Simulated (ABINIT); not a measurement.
**NiO: single point with PBE**

Crystal: NiO.

```
CELL_PARAMETERS angstrom
0.00000 2.08590 2.08590
2.08590 0.00000 2.08590
2.08590 2.08590 0.00000
ATOMIC_POSITIONS crystal
Ni 0.00000 0.00000 0.00000
O 0.50000 0.50000 0.50000
```

```yaml
Program: ABINIT 10.8.3 (patched build)
Task: single point
Functional: PBE
Potentials_or_basis: JTH PAW PBE v2.0
Cutoff: 1116 eV
k_mesh: 6 × 6 × 6
Occupations: fermi-dirac, width 0.05 eV
Spin: no spin polarisation
```

```json
{
 "Pressure": "-2.1 GPa",
 "Band gap on the k mesh": "none (metal or under the smearing width)",
 "Valence electrons inside the program's atomic spheres": "Ni 15.79; O 4.53"
}
```

Levels at points of the mesh, in eV from the Fermi level:
```tsv
k point	band 8	band 9	band 10	band 11	band 12	band 13	band 14	band 15	band 16
(0.00, 0.00, 0.00)	-3.12	-1.81	-1.81	-1.81	-1.48	-1.48	1.65	17.83	19.06
(0.50, 0.00, 0.00)	-5.42	-0.97	-0.97	-0.61	1.35	1.35	5.69	10.10	14.24
(0.50, 0.50, 0.00)	-4.39	-2.80	-1.08	-0.71	-0.71	-0.55	6.43	10.59	12.49
```

It took 11 s on 1 thread of Intel(R) Xeon(R) 6975P-C (Granite Rapids), on a shared host, peak memory 0.11 GiB.

Caveat: the k mesh is coarse (spacing up to 0.43 Å⁻¹), so the values aren't converged; the run has no spin polarisation; semilocal functionals often make such compounds metallic where correlation or magnetic order opens a gap, which also shifts bond lengths. With open d or f shells a metallic result of PBE can be an artefact of self-interaction; +U or a hybrid may open a gap.
